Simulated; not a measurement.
The elements of this relaxed crystal are hidden behind letters.

```
lattice vectors (Å)
   5.0410    0.0000    0.0000
   0.0000    3.8333    0.0000
   0.0000    0.0000    7.2179
fractional positions
X 0.8259 0.2500 0.9375
X 0.3259 0.2500 0.5625
X 0.1741 0.7500 0.0625
X 0.6741 0.7500 0.4375
X 0.4631 0.2500 0.2213
X 0.9631 0.2500 0.2787
X 0.5369 0.7500 0.7787
X 0.0369 0.7500 0.7213
Z 0.7965 0.2500 0.6062
Z 0.2965 0.2500 0.8938
Z 0.2035 0.7500 0.3938
Z 0.7035 0.7500 0.1062
```

Level of theory: DFT PBE, scalar-relativistic, plane waves, PAW. Plane waves to 420 eV, an 8×10×6 mesh through Γ for the 12-atom cell and 0.10 eV Gaussian smearing; collinear spin.

```
Space group                                : Pnma (No. 62)
Conventional cell                          : a = 5.041 Å, b = 3.833 Å, c = 7.218 Å
Volume per atom                            : 11.62 Å³
Density                                    : 9.07 g/cm³
Energy over the elements                   : −0.13 eV/atom
Gap on the 8×10×6 mesh of the 12-atom cell : 0 eV (a metal)
Net moment per atom                        : 0.42 μB
```

Energies are uncorrected and count from the elements' standard states at the same level.

**Question.** X is a d-block element of period 4 and Z is a p-block element of period 4. Which elements are they?

**Answer.** X = Co, Z = Ge, so the formula is Co2Ge. Density times volume gives a mean mass of 9.07 × 11.62/1.6605 = 63.5 u per atom, and this set has 63.5 u. Around Co on its first site lie 4 Ge at 2.35–2.40 Å, 8 Co at 2.56–2.75 Å and 1 Ge at 2.69 Å; Co on its second site is surrounded by 5 Ge at 2.41–2.63 Å and 8 Co at 2.55–2.75 Å; Ge is surrounded by 10 Co at 2.35–2.69 Å. Other sets within the hints have nearly the same mass, so mass alone doesn't settle it; this one was computed.

The magnetic state reached may not be the lowest. A later test with randomly moved atoms came back to the same energy, though modes that don't fit the test's cell weren't probed.

Wall-clock times with 12 atoms in the input, where recorded: PBE single point, 17 s; PBE cell relaxation (2 runs), 50 s to 4.3 min each. They ran on 4 threads of Intel Xeon 6975P-C (Granite Rapids). Launch command: `dft run input.yaml --threads 4 --pin off --max-ram 8192MiB --backend cpu --events-out ev --progress --plain --runs-dir out`. The times give a sense of scale, and aren't a controlled comparison. The hosts were shared, and the program was a development build.
